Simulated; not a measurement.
**Equation of state of ScS**

```
Sc S
1.0
     0.00000    2.60879    2.60879
     2.60879    0.00000    2.60879
     2.60879    2.60879    0.00000
Sc S
1 1
Direct
  0.50000 0.50000 0.50000
  0.00000 0.00000 0.00000
```

Structure from Materials Project entry mp-1476 (possibly hypothetical), not relaxed further.

Spin polarisation is left out, and whether a magnetic state lies lower isn't shown here.

Methods: DFT, PBE, all-electron LAPW, scalar-relativistic; DFT, PBE, PAW with the program's default frozen-core files, scalar-relativistic.

For LAPW: a Γ-centred 11×11×11 k mesh, Fermi–Dirac smearing of 0.05 eV, basis error target 0.25 meV/atom, no spin polarisation. PAW takes a cutoff of 420 eV at this cell. The runs share mesh, smearing and spin set-up. Plane-wave (PAW) pressures include the program's estimate of the Pulay term.

The cell above is scaled evenly, with fractional coordinates and shape held.

```csv
V/V(cell),V (Å³/atom),"P, LAPW (GPa)","P, PAW (GPa)","free energy over the lowest listed, PAW (meV/atom)"
0.9405,16.698,7.01,7.00,22.0
0.9700,17.222,3.28,3.27,5.3
1.0000,17.755,0.04,0.03,0.0
1.0300,18.287,?,?,?
1.0600,18.820,-5.09,-5.09,17.7
```

Question: Fill in the row V/V(cell) = 1.0300.

Answer: P, LAPW (GPa) = -2.73, P, PAW (GPa) = -2.73, free energy over the lowest listed, PAW (meV/atom) = 4.6.

Question: What do Birch–Murnaghan fits to the pressures give?

Answer: LAPW: V0 = 17.76 Å³/atom, B0 = 99 GPa, B0′ = 4.3; PAW: V0 = 17.76 Å³/atom, B0 = 99 GPa, B0′ = 4.3.

PAW's V0 lies -0.01 % from the all-electron value and its B0 0.0 %. Symmetry fixes shape and coordinates here, so this is the relaxed modulus.

Timing: 10 timed runs behind this (inputs of 2 atoms) took 2 to 10 s of wall time each (median 6.9 s), on one thread (processor not recorded). The program was a development build.
